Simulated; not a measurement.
Runs of the program on MnS. It takes space group F-43m (No. 216, cubic). The conventional cell has a = 4.947 Å, b = 4.947 Å, c = 4.947 Å, α = 90.00°, β = 90.00°, γ = 90.00°. Around Mn (site symmetry -43m) lie 4 S at 2.14 Å. S (site symmetry -43m) has 4 Mn at 2.14 Å as nearest neighbours. The cell is a database's computed one.

```tsv
task	level	potentials or basis	spin	U	fixed moment (μB)	cell	k mesh	cutoff (eV)	smearing	hubbard projectors	points for each segment of the path	double counting	q mesh	other keys	mesh quality	gap on the mesh (eV)	pressure (GPa)	moment (μB)	largest force (eV/Å)
band structure	PBEsol+U	JTH PAW	collinear, ferromagnetic start	Mn d U = 1 eV	-	atoms moved at random, drawn with an rms of 0.1 Å	7 × 7 × 7	1290	tetrahedron	all-electron-ortho-atomic	14	fll (the default)	-	-	not flagged	none	24.4	3.24	1.71
band structure	SVWN5	PseudoDojo standard (LDA files)	collinear, ferromagnetic start	-	-	as given	9 × 9 × 9	1306	gaussian 0.02 eV	-	14	-	-	-	not flagged	none	(c)	0.29	-
density of states	r2SCAN+D3(BJ)-ATM+U	built-in PAW earlier set	collinear, ferromagnetic start	Mn d U = 3.0 eV	-	as given	9 × 9 × 9	720	cold 0.025 eV	all-electron-ortho-atomic	-	fll (the default)	-	hamiltonian.dispersion = d3bjatm	not flagged	none	56.4	4.67	-
single point	PBE	built-in PAW	collinear, ferromagnetic start	-	-	as given	9 × 9 × 9	420	fermi-dirac 0.05 eV	-	-	-	-	-	not flagged	none	3.0	0.22	-
relaxation of cell and atoms	RPBE+U	JTH PAW	collinear, ferromagnetic start	Mn d U = 6 eV	-	relaxed	9 × 9 × 9	1290	fermi-dirac 0.1 eV	ortho-atomic (the default)	-	fll (the default)	-	-	not flagged	(b)	0.0	5.00	-
projected density of states	revPBE+U	NC with PseudoDojo standard (PBE files)	collinear, ferromagnetic start	Mn d U = 1 eV	-	as given	9 × 9 × 9	1306	cold 0.15 eV	ortho-atomic	-	fll (the default)	-	-	not flagged	none	34.1	3.50	-
density of states	PBEsol+D4+U	built-in PAW	collinear, ferromagnetic start	Mn d U = 1 eV	1	as given	9 × 9 × 9	420	fermi-dirac 0.05 eV	atomic	-	fll	-	-	not flagged	-	-3.8	1.00	-
single point	PBE+D3(BJ)-ATM+U	SPMS NC	collinear, ferromagnetic start	Mn d U = 5.3 eV	-	as given	9 × 9 × 9	1007	methfessel-paxton 0.1 eV	all-electron-ortho-atomic	-	fll (the default)	-	scf.initial_density.chi_scale = 0	not flagged	none	61.6	4.86	-
electron localisation function	r2SCAN+U	SPMS NC	collinear, zero start	Mn d U = 3.5 eV	-	atoms moved at random, drawn with an rms of 0.1 Å	7 × 7 × 7	1007	methfessel-paxton 0.005 eV	all-electron-atomic	-	fll (the default)	-	scf.occupations.method = methfessel_paxton; …	not flagged	none	55.0	4.41	3.76
phonons	PBEsol+D3(BJ)-ATM+U	built-in PAW polarizable	collinear, ferromagnetic start	Mn d U = 1 eV	-	as given	6 × 6 × 6	420	fermi-dirac 0.1 eV	atomic	8	fll (the default)	2 × 2 × 2	-	coarse	none	-	(a)	-
```

Estimate the missing entries.

(a) 0.27; (b) 1.37; (c) -7.2.

Caveats: some runs use coarse meshes; the magnetic or orbital state may not be the lowest (some runs); a cell with one magnetic atom can't hold antiferromagnetic order, which such compounds often take (some runs); the moment fell far below its start of 4 μB, so a state of higher moment may lie lower in energy (some runs); the pressure on the cell as given is tens of GPa (some runs); pairwise dispersion overbinds metals, which lowers pressure and volume (some runs); the PAW data sets come from PBE, with cores solved anew for the run's functional, which leaves a small shift of forces and pressure (some runs); semilocal functionals often make such compounds metallic where correlation or magnetic order opens a gap, which also shifts bond lengths (some runs).

A gap of «none» marks a metal or a gap under the smearing width.

Run times: 10 timed runs behind this took 3.1 to 74 s of wall time each (median 14 s), on one thread of AMD EPYC 9B45 (Zen 5) or Intel Xeon at 2.3 GHz. For example: PBE single point, 7.5 s; SVWN5 band structure, 14 s; RPBE+U cell relaxation, 43 s; PBEsol+U band structure, 74 s. Launch command of the longest: `dft run input.yaml --threads 1 --pin off --max-ram 2560MiB --backend cpu --events-out ev --progress --plain --runs-dir out`. The times give a sense of scale, and aren't a controlled comparison. The hosts were shared, so the times are rough. The program was a development build.
